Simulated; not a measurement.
MgO: Te on an O site

All numbers are calculated (PBE, no spin polarisation, no spin-orbit coupling; PAW set soft_2, 420 eV, k-mesh 2×2×2 shifted by half a step), not measured.

The relaxed host crystal (Kohn–Sham gap 4.46 eV):

```xyz
2
Lattice="0.0000 2.1268 2.1268 2.1268 0.0000 2.1268 2.1268 2.1268 0.0000" Properties=species:S:1:pos:R:3 pbc="T T T"
Mg    0.0000    0.0000    0.0000
O     2.1268    2.1268    2.1268
```

Supercell of 32 atoms, rows of the matrix [[-1,3,-1],[3,-1,-1],[-1,-1,-1]] times the cell vectors; Te on an O site at (0.500, 0.500, 0.500) in fractions of the cell above. Atoms are relaxed at the host's cell.

Distances from the Te atom (Å), by shell of the perfect crystal:

```csv
shell,perfect crystal,"relaxed, charge 0"
6 Mg,2.13,2.39
```

```tsv
charge	gap of the cell on the mesh (eV)	carriers
0	5.03	none in the bands
```

On this mesh the host's own supercell has a gap of 5.90 eV.

Formation energy of the neutral defect: 12.18 eV, taking atoms from and to the elements' standard states (no corrections for gases), so it belongs to those chemical potentials alone.

Caveats: semilocal functionals make gaps too small, which shifts levels too; small supercell, so energies and levels can be off by tenths of an eV; the atoms kept the symmetry of the start, so a distorted state could lie lower.

Run times: 4 of the runs behind this (inputs of 2 to 32 atoms) took 0.51 to 7.3 s of wall time each, on 8 threads of Arm Neoverse V2. Of these: PBE cell relaxation (2 atoms), 1.4 s; PBE single point (32 atoms), 1.6 s; PBE relaxation (32 atoms), 7.3 s. This isn't a like-for-like benchmark. The machines were shared, so the times are rough. The program was a development build.
